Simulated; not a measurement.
# BiSe: a trigonal deformation path

The task here is to estimate one member of a computed series from the others.

Program: an electronic-structure code. Level of theory: DFT PBE, scalar-relativistic, plane waves, PAW. These are calculated values, not measurements.

### Starting point

The structure is cubic, space group Fm-3m (No. 225). Conventional cell: a = 6.160 Å, b = 6.160 Å, c = 6.160 Å, α = 90.00°, β = 90.00°, γ = 90.00°. Bi (site symmetry m-3m) has 6 Se at 3.08 Å as nearest neighbours. Se (site symmetry m-3m) is surrounded by 6 Bi at 3.08 Å.

Coordinates:

```cif
data_structure
_symmetry_space_group_name_H-M 'P 1'
_symmetry_Int_Tables_number 1
_cell_length_a 4.3559
_cell_length_b 4.3559
_cell_length_c 4.3559
_cell_angle_alpha 60.000
_cell_angle_beta 60.000
_cell_angle_gamma 60.000
_cell_volume 58.44
loop_
_atom_site_label
_atom_site_type_symbol
_atom_site_fract_x
_atom_site_fract_y
_atom_site_fract_z
_atom_site_occupancy
Bi1 Bi 0.00000 0.00000 0.00000 1
Se1 Se 0.50000 0.50000 0.50000 1
```

It goes back to an entry of the Materials Project, which need not be the stable form.

No relaxation comes first: the listed cell is the starting point.

The first run:

Input file input.yaml:

```yaml
crystal:
  lattice:
    - [0.0, 3.080059, 3.080059]
    - [3.080059, 0.0, 3.080059]
    - [3.080059, 3.080059, 0.0]
  atoms:
    - { symbol: Bi, position: [0.0, 0.0, 0.0] }
    - { symbol: Se, position: [0.5, 0.5, 0.5] }
basis:
  ecutwfc: 300.0
kpoints:
  mp_grid: { grid: [8, 8, 8] }
hamiltonian:
  xc: pbe
scf:
  occupations: { method: gaussian, width: 0.15 }
output:
  forces: true
  stress: true
  eigenvalues: true
```

On the command line:

```
> dft run input.yaml --threads 1 --pin off --max-ram 2560MiB --backend cpu --events-out ev --progress --plain --runs-dir out
```

Steps of the session up to this table: The reference: the undisturbed cell on the scan's mesh; ρ = 0.500; Point ρ = 2.000; ρ = 0.710; At ρ = 1.410; At ρ = 0.600; At ρ = 0.850; At ρ = 1.200; ρ = 1.700; At ρ = 0.930; At ρ = 1.080.

One of the session's tables, all rows but one given; the rest of the session is left out.

It belongs to the step «The scan collected». The scan, with free energies counted from the undisturbed cell:

```
    ρ  ΔE (meV/atom)  pressure (GPa)
0.500          185.5            -6.3
0.600          147.1            -5.1
0.710           27.2            -3.2
0.850              ?               ?
0.930           -9.0            -0.1
1.000            0.0             0.2
1.080           -9.6            -0.2
1.200          -29.2            -1.4
1.410           30.6            -3.4
1.700          304.9            -4.6
2.000          506.3            -4.3
```

Q: Estimate the row for ρ = 0.850 from the others.

Worked estimate for «ΔE (meV/atom)». A straight line through the neighbours (0.710, 27.2) and (0.930, -9.0) gives 27.2 + (-9.0 − 27.2) × (0.850 − 0.710) / (0.930 − 0.710) = 4.2; a parabola fitted to 4 rows on both sides gives -24.7.

**Answer.** ΔE (meV/atom): -21.7; pressure (GPa): -1.0. In «ΔE (meV/atom)» the line misses by +25.9 and the parabola by -3.0.

To keep in mind: Warnings in the runs' records: cutoff below recommended.

Cost: 11 of the runs behind this (PBE single point; inputs of 2 atoms) took 1.3 to 2.4 s of wall time each (median 2.2 s), on one thread of Arm Neoverse V2. The hosts were shared with other jobs. The program was a development build.
